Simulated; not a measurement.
Equation of state of CsCl and its gap

A database entry relaxed whole under r2SCAN (Fm-3m):

```yaml
crystal:
  lattice:
    - [0.00000, 3.50686, 3.50686]
    - [3.50686, 0.00000, 3.50686]
    - [3.50686, 3.50686, 0.00000]
  atoms:
    - { symbol: Cs, position: [0.00000, 0.00000, 0.00000] }
    - { symbol: Cl, position: [0.50000, 0.50000, 0.50000] }
```

The cell was scaled uniformly, its shape held, and the atoms relaxed at each volume with plane-wave PAW DFT (r2SCAN, 500 eV, 8×8×8 Γ-centred mesh, fermi-dirac occupations of width 0.020 eV; no spin, no spin-orbit coupling). One row is withheld.

```csv
volume (Å³/atom),energy over the lowest (meV/atom),pressure (GPa),gap over mesh and path (eV)
40.540,7.0,0.98,5.618
41.402,2.8,0.59,5.572
42.265,?,?,?
43.128,0.0,-0.05,5.473
43.990,1.0,-0.31,5.419
44.853,3.3,-0.54,5.367
45.715,6.8,-0.75,5.317
```

Q: Fit the pressures of the other rows to the third-order Birch-Murnaghan form.

A: With f = [(V₀/V)^(2/3) − 1]/2 and P = 3B₀f(1 + 2f)^(5/2)[1 + 3(B₀′ − 4)f/2], least squares gives V₀ = 42.99 Å³ an atom, B₀ = 14.3 GPa and B₀′ = 5.2; the rows miss the fit by less than 0.01 GPa. The slope of the energies differs from these pressures by less than 0.05 GPa.

Q: How does the gap move with volume?

A: A parabola in ln(V/V₀) through the other rows has the slope dE_g/d ln V = -2.5 eV at V₀, so by B₀ the gap moves by +176 meV a GPa: it widens under pressure.

Q: What does the withheld row hold?

A: The fit gives 0.25 GPa at 42.265 Å³; the run gave 0.25 GPa and 0.5 meV an atom. Its gap is 5.527 eV, against 5.522 eV from the parabola.

Caveats: the shape of the cell was held; 0 K, fixed nuclei; the symmetry was kept, and this need not be the phase that is stable at 0 K; one mesh for all volumes; r2SCAN gaps lie as a rule under measured ones; the slope of the gap can be off by tens of per cent, more where shallow d levels or spin-orbit coupling act on the edges; pressure is positive in compression.

Run times: 8 timed runs behind this (inputs of 2 atoms) needed 7.9 to 10 s of wall time each (median 9 s), on 2 threads of Arm Neoverse V1. Launch command: `dft run input.yaml --threads 2 --pin off --max-ram 5632MiB --backend cpu --events-out ev --progress --plain --runs-dir out`. The hosts were shared, so the times are rough. The program was a development build.
